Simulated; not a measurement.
# VO2 (C2/m): a series of runs

One crystal, VO2, is run at these levels: PBEsol, LDA; tasks: band structure.

Everything below comes from runs of the program. Logs are shortened: lines on timing, memory, paths and dates and some standing lists are left out, and cuts for length are marked.

## 1. The structure

It takes space group C2/m (No. 12, monoclinic). Conventional cell: a = 5.024 Å, b = 3.067 Å, c = 5.048 Å, α = 90.00°, β = 107.92°, γ = 90.00°. Around V (site symmetry 2/m) lie 6 O at 1.89 to 2.02 Å. O (site symmetry m) has 3 V at 1.89 to 2.02 Å as nearest neighbours.

The cell comes from a database or a generator and needn't be the stable form of this composition.

## 2. Band structure, PBEsol, collinear spin, ferromagnetic start

input.yaml reads:

```yaml
crystal:
  lattice:
    - [2.512075, -1.533597, 0.0]
    - [2.512075, 1.533597, 0.0]
    - [-1.552908, 0.0, 4.803229]
  atoms:
    - { symbol: V, position: [0.0, 0.0, 0.0], spin: 2.0 }
    - { symbol: O, position: [0.261671, 0.261671, 0.79892] }
    - { symbol: O, position: [0.738329, 0.738329, 0.20108] }
kpoints:
  mp_grid: { grid: [10, 10, 6] }
  band_path:
    path:
      - [0.0, 0.0, 0.0]
      - [-0.5, -0.5, 0.0]
      - [-0.532280732, -0.532280732, 0.2108665175]
      - [-0.5, -0.5, 0.5]
      - [-0.6785955954, -0.3214044046, 0.5]
    npoints: 12
scf:
  occupations: { method: fermi_dirac, width: 0.05 }
hamiltonian:
  xc: pbesol
  pseudopotentials: { kind: all_electron, lapw: { basis_error: 0.002 } }
magnetization:
  spin_polarized: true
output:
  forces: true
  stress: true
  eigenvalues: true
```

Potentials or basis: all-electron LAPW, scalar-relativistic.

Started as:

```bash
$ dft run input.yaml --threads 4 --pin off --max-ram 12288MiB --backend cpu --events-out ev --progress --plain --runs-dir out
```

The program printed:

```text
Warning: RAYON_NUM_THREADS=4 ignored (pool sized by the plan → 4); use --threads N
LAPW: plane waves up to 10.381 Å⁻¹, error target 2.0e-3 eV per atom; small_component_spin mean_spin; O in spheres of 0.869 Å, 8 of its electrons in bands, Dirac shells []; V in spheres of 1.023 Å, 21 of its electrons in bands, Dirac shells [] (how accurate: hamiltonian.pseudopotentials.lapw.basis_error, Limitations)
Engine: dft, aarch64-unknown-linux-gnu
Pseudopotentials: kind: all_electron
Pseudopotential: V, LAPW, valence charge 21, lapw/all_electron/scalar/gaussian/V, Koelling and Harmon's equation, gaussian nucleus
Pseudopotential: O, LAPW, valence charge 8, lapw/all_electron/scalar/gaussian/O, Koelling and Harmon's equation, gaussian nucleus
Functional definition: PBEsol
  exchange = pbesol_x
  correlation = pbesol_c
Crystal: 3 atoms, lattice volume = 37.009 Å³
Basis set: ecut = 410.57819726308423 eV, 693 PW (Γ), exchange–correlation at level 2
Bands: 24, of which v1, the nominal top of the filled ones, is band 19 counted from 1 (18 counted from 0)
Symmetry: 4 space group operations
Space group: C2/m (ITA 12), of the structure as read, at distance tolerance 3.3e-5 Å
Magnetic group: BNS 12.58 (UNI 65), of the structure as read, at distance tolerance 3.3e-5 Å
k-points: 172 of 600
Non-local potential: V, projectors of the file, none
Non-local potential: O, projectors of the file, none
Initial density: superposition of atomic densities (chi_scale 0.1, normalization cell, long waves kept (reshape's long-wave potential 0.13 eV rms))
Starting moments: Σ|m| = 2 μB on 1 of 3 sites
Initial wavefunctions: plane waves of lowest kinetic energy (no species holds an atomic orbital)
Functional: x = pbesol(κ = 0.804, μ = 0.12345679012345678), c = pbesol(β = 0.046)
iter 1 solved again at ethr=1.62e-2 eV; its pass at ethr=1.00e-1 eV (dr2=5.99e0 eV) is discarded
SCF iter   1: F=—  HF=-29891.351040 eV  |F-HF|=—  |Δ(HF+E_count)|=         —  Δρ=7.74e-2 (↑7.74e-2 ↓5.57e-2)  dr2=5.99e0  dr2_m=2.88e-1  M=1.000 μB ∫|m|=1.086 μB  β_m=0.30  ethr=1.62e-2  ⟨swp⟩=2.0  Hψ=54932  notcnv=0
Mixer restart at iter 1: flushing history
preconditioner: auto → none  [metal: Δε(μ)=0.004 eV  Ē_g=11.786 eV  σ=0.050 eV  W_gap=0.02  n_scr=16 (ndim 8)  ℏωp=25.2 eV  f_vac=0.183  D(μ)=2.67/eV (n_scr^D=28)  sad-step TF]
SCF iter   2: F=—  HF=-29890.120311 eV  |F-HF|=—  |Δ(HF+E_count)|=    1.23e0  Δρ=3.09e-2 (↑3.09e-2 ↓2.74e-2)  dr2=8.86e-1  dr2_m=1.08e-1  M=1.000 μB ∫|m|=1.172 μB  β_m=0.35  ethr=1.62e-2  ⟨swp⟩=2.0  Hψ=24080  notcnv=0
SCF iter   3: F=—  HF=-29890.024809 eV  |F-HF|=—  |Δ(HF+E_count)|=   9.55e-2  Δρ=1.64e-2 (↑1.64e-2 ↓1.43e-2)  dr2=1.98e-1  dr2_m=3.68e-2  M=1.000 μB ∫|m|=1.177 μB  β_m=0.58  ethr=2.40e-3  ⟨swp⟩=2.0  Hψ=26144  notcnv=0
iter 4 solved again at ethr=2.57e-5 eV; its pass at ethr=5.34e-4 eV (dr2=9.52e-3 eV) is discarded
SCF iter   4: F=—  HF=-29890.041731 eV  |F-HF|=—  |Δ(HF+E_count)|=         —  Δρ=2.52e-3 (↑2.52e-3 ↓1.84e-3)  dr2=9.48e-3  dr2_m=4.81e-4  M=1.000 μB ∫|m|=1.188 μB  β_m=0.55  ethr=2.57e-5  ⟨swp⟩=2.0  Hψ=42690  notcnv=0
the basis was enlarged: its passes take 685.9 KiB over the memory plan, 4 of 4 planned eigensolver slots
SCF iter   5: F=—  HF=-29890.041646 eV  |F-HF|=—  |Δ(HF+E_count)|=   8.54e-5  Δρ=1.22e-3 (↑1.22e-3 ↓4.13e-4)  dr2=2.88e-4  dr2_m=1.62e-4  M=1.000 μB ∫|m|=1.181 μB  β_m=0.78  ethr=2.56e-5  ⟨swp⟩=2.8  Hψ=26529  notcnv=0
SCF iter   6: F=—  HF=-29890.042601 eV  |F-HF|=—  |Δ(HF+E_count)|=   9.55e-4  Δρ=3.47e-4 (↑3.47e-4 ↓2.03e-4)  dr2=6.15e-5  dr2_m=1.04e-5  M=1.000 μB ∫|m|=1.180 μB  β_m=0.77  ethr=7.78e-7  ⟨swp⟩=3.0  Hψ=27327  notcnv=0
SCF iter   7: F=—  HF=-29890.042610 eV  |F-HF|=—  |Δ(HF+E_count)|=   8.84e-6  Δρ=1.65e-4 (↑1.65e-4 ↓6.82e-5)  dr2=1.35e-5  dr2_m=1.58e-6  M=1.000 μB ∫|m|=1.179 μB  β_m=0.78  ethr=1.66e-7  ⟨swp⟩=3.0  Hψ=26996  notcnv=0
SCF iter   8: F=—  HF=-29890.042612 eV  |F-HF|=—  |Δ(HF+E_count)|=   1.91e-6  Δρ=4.15e-5 (↑4.15e-5 ↓1.63e-5)  dr2=3.86e-7  dr2_m=2.01e-7  M=1.000 μB ∫|m|=1.179 μB  β_m=0.89  ethr=3.64e-8  ⟨swp⟩=2.9  Hψ=24904  notcnv=0
SCF iter   9: F=—  HF=-29890.042613 eV  |F-HF|=—  |Δ(HF+E_count)|=   1.08e-6  Δρ=1.77e-5 (↑1.77e-5 ↓1.05e-5)  dr2=2.90e-7  dr2_m=1.98e-8  M=1.000 μB ∫|m|=1.179 μB  β_m=0.92  ethr=1.04e-9  ⟨swp⟩=3.0  Hψ=27026  notcnv=0
SCF iter  10: F=—  HF=-29890.042613 eV  |F-HF|=—  |Δ(HF+E_count)|=   3.64e-8  Δρ=3.85e-6 (↑3.85e-6 ↓1.96e-6)  dr2=6.99e-9  dr2_m=1.21e-9  M=1.000 μB ∫|m|=1.179 μB  β_m=0.96  ethr=7.84e-10  ⟨swp⟩=2.7  Hψ=24791  notcnv=0
SCF iter  11: F=-29890.042613 eV  HF=-29890.042613 eV  |F-HF|=1.80e-9  |Δ(HF+E_count)|=   1.67e-9  Δρ=9.73e-7 (↑9.73e-7 ↓5.06e-7)  dr2=1.05e-9  dr2_m=3.52e-11  M=1.000 μB ∫|m|=1.179 μB  ethr=1.89e-11  ⟨swp⟩=3.0  Hψ=26900  notcnv=0
SCF 1 converged in 11 iterations: F = -29890.042613 eV  dr2 = 1.05e-9
NSCF: frozen V_eff on 49 k-points
SCF converged after 11 iterations
Magnetization: 1.0000 μB (19.0000 up, 18.0000 down)
Absolute magnetization: 1.1789 μB (∫|ρ↑−ρ↓|)
Spin contamination: 0.0143 ħ² per cell (⟨S²⟩ above its minimum at these occupations)
Per-site moments (μB) at R_I (Å): [(0.9271523441100271, 1.023354076361349), (-0.04136683519321016, 0.8686673634644627), (-0.04136683519321016, 0.8686673634644627)]
Free energy (F): -29890.042613 eV
Harris-Foulkes:  -29890.042613 eV  (|F-HF|=1.80e-9)
Internal energy: -29890.024780 eV  (E = F + TS)
E sigma→0 (E₀):  -29890.033696 eV
Entropy (-TS):   -0.017833 eV (-5.944 meV/atom)
Fermi energy:    7.584644 eV
--- Per-component energies (eV) ---
  E_band       = -6413.694087
  E_kinetic    = 30143.899012
  E_xc         = -1656.529159
  E_electrostatic = -58377.394634  (all electrons and nuclei)
  E_smearing   = -0.017833  (= −TS)
  E_closure    = 0.000000  (closes the sum)
  E_atoms      = -29863.966154  (free atoms, spherical and without spin; not in F)
  Σ components = -29890.042613   (vs F -29890.042613, Δ=0.00e0)
  Basis errors (estimates in eV, not in F): energy 9.4e-4 per atom: plane waves 8.3e-4 (5.0e-4 summed), levels above the bands 1.9e-73, relativity 1.4e-7, radial functions 1.1e-4, core shells 4.0e-11; eigenvalues (radial functions only) 1.0e-5; not estimated: angular momenta, meshes, grids; target (lapw.basis_error) 2.0e-3; muffin-tin radii O 0.869 Å, V 1.023 Å
--- Forces (eV/Å), atoms counted from 1 ---
  atom   1  V      0.00000000     0.00000000     0.00000000
  atom   2  O      0.24395824     0.00000000     0.76432563
  atom   3  O     -0.24395824     0.00000000    -0.76432563
  max |Σ_I F_I| component: 0.00e0 eV/Å
--- Stress (GPa, compression-positive) ---
      -14.039313       0.000000      -1.983688
        0.000000     -18.798559       0.000000
       -1.983688       0.000000      -6.380965
  P = ⅓ Tr σ = -13.0729 GPa (-130.729 kbar)
--- Band table (eV; the first three rows and the last of 344) ---
  k-point 0 ↑: bands = ["-590.1597", "-496.8257", "-496.8257", "-490.9988", "-490.9187", "-490.8824", "-58.2518", "-32.1637", "-32.0404", "-32.0221", "-11.9646", "-10.0210", "1.4062", "1.7259", "1.7767", "5.3709", "5.4733", "5.5584", "6.9120", "6.9815", "8.6833", "11.0376", "11.4378", "13.3069"]
  k-point 1 ↑: bands = ["-590.1597", "-496.8257", "-496.8257", "-490.9988", "-490.9187", "-490.8824", "-58.2518", "-32.1637", "-32.0404", "-32.0221", "-11.9438", "-10.0534", "1.5430", "1.7297", "1.7805", "5.3093", "5.3606", "5.4664", "6.9141", "6.9833", "8.6908", "11.0415", "11.4500", "13.6179"]
  k-point 2 ↑: bands = ["-590.1597", "-496.8257", "-496.8257", "-490.9988", "-490.9187", "-490.8824", "-58.2518", "-32.1638", "-32.0405", "-32.0221", "-11.9003", "-10.1200", "1.7373", "1.7877", "1.8663", "4.7908", "5.3401", "5.4481", "6.9172", "6.9866", "8.6946", "11.0494", "11.4686", "14.4093"]
  k-point 171 ↓: bands = ["-589.7613", "-496.8607", "-496.8607", "-490.7778", "-490.5989", "-490.5029", "-57.1330", "-31.6919", "-31.0022", "-30.7470", "-10.8376", "-10.3461", "1.1494", "2.8694", "3.1159", "3.6010", "3.9807", "4.6761", "8.5074", "8.7432", "9.0356", "11.4049", "11.4086", "17.8377"]
```

bands.tsv:

```text
[... 60 lines left out ...]
```

Wall time 35 s (4 threads of Arm Neoverse V2, shared host); peak memory 1.1 GiB.

What came out:

* Free energy: -29890.0426 eV
* Pressure: -13.1 GPa
* Largest force: 0.802 eV/Å
* Band gap along the path: none (metal or under the smearing width)
* Net moment: 1.00 μB per cell
* Absolute moment: 1.18 μB per cell
* Site moments: V +0.93; O -0.04 μB

Forces on the atoms (eV/Å):
```
V    0.000  0.000  0.000
O    0.244  0.000  0.764
O   -0.244  0.000 -0.764
```

Levels at the corners of the path, in eV from the Fermi level:
Spin up:
| point | band 17 | band 18 | band 19 | band 20 | band 21 | band 22 |
| --- | --- | --- | --- | --- | --- | --- |
| Γ | -2.11 | -2.03 | -0.67 | -0.60 | 1.10 | 3.45 |
| Y | -3.67 | -2.65 | -0.60 | 0.23 | 0.56 | 3.37 |
| F | -3.66 | -2.70 | -0.54 | 0.24 | 0.56 | 3.30 |
| L | -3.58 | -2.88 | -0.43 | 0.22 | 0.58 | 3.24 |
| I | -3.71 | -2.90 | -0.47 | 0.58 | 0.68 | 2.71 |
Spin down:
```tsv
point	band 16	band 17	band 18	band 19	band 20	band 21
Γ	-2.28	-2.17	-2.08	0.35	0.56	2.24
Y	-3.69	-3.57	-2.68	0.76	1.16	1.45
F	-3.67	-3.59	-2.73	0.82	1.17	1.44
L	-3.98	-3.60	-2.91	0.92	1.16	1.45
I	-3.67	-3.60	-2.89	0.88	1.47	1.62
```

Caveat: semilocal functionals often make such compounds metallic where correlation or magnetic order opens a gap, which also shifts bond lengths.

## 3. Band structure, LDA, collinear spin, ferromagnetic start

Changes to input.yaml since step 2:

```diff
@@ -22,3 +22,3 @@
 hamiltonian:
-  xc: pbesol
+  xc: lda
   pseudopotentials: { kind: all_electron, lapw: { basis_error: 0.002 } }
```

Potentials or basis: all-electron LAPW, scalar-relativistic.

Started as:

```bash
$ dft run input.yaml --threads 4 --pin off --max-ram 12288MiB --backend cpu --events-out ev --progress --plain --runs-dir out
```

It took 33 s on 4 threads of Arm Neoverse V2, shared host; peak memory 1.1 GiB.

It converged, with:

* Free energy: -29854.0793 eV
* Pressure: -18.2 GPa
* Largest force: 1.101 eV/Å
* Band gap along the path: none (metal or under the smearing width)
* Net moment: 1.00 μB per cell
* Absolute moment: 1.13 μB per cell
* Site moments: V +0.91; O -0.03 μB

Forces on the atoms (eV/Å):
```
V    0.000  0.000  0.000
O    0.292  0.000  1.062
O   -0.292  0.000 -1.062
```

Stress tensor (GPa, compression positive):
```
-19.02   0.00  -2.41
  0.00 -25.26   0.00
 -2.41   0.00 -10.44
```

Levels at the corners of the path, in eV from the Fermi level:
Spin up:
| point | band 17 | band 18 | band 19 | band 20 | band 21 | band 22 |
| --- | --- | --- | --- | --- | --- | --- |
| Γ | -2.16 | -2.09 | -0.66 | -0.65 | 1.10 | 3.33 |
| Y | -3.72 | -2.70 | -0.56 | 0.18 | 0.52 | 3.25 |
| F | -3.71 | -2.76 | -0.49 | 0.19 | 0.53 | 3.23 |
| L | -3.63 | -2.93 | -0.38 | 0.17 | 0.54 | 3.20 |
| I | -3.75 | -2.95 | -0.44 | 0.56 | 0.64 | 2.58 |
Spin down:
| point | band 16 | band 17 | band 18 | band 19 | band 20 | band 21 |
| --- | --- | --- | --- | --- | --- | --- |
| Γ | -2.30 | -2.18 | -2.11 | 0.23 | 0.36 | 2.04 |
| Y | -3.71 | -3.60 | -2.71 | 0.50 | 1.03 | 1.33 |
| F | -3.69 | -3.61 | -2.76 | 0.57 | 1.04 | 1.32 |
| L | -4.03 | -3.62 | -2.93 | 0.69 | 1.03 | 1.32 |
| I | -3.71 | -3.62 | -2.91 | 0.69 | 1.35 | 1.41 |

Caveat: semilocal functionals often make such compounds metallic where correlation or magnetic order opens a gap, which also shifts bond lengths; forces of over 1 eV/Å show positions far from the minimum, so gaps and moduli don't describe the material at rest.
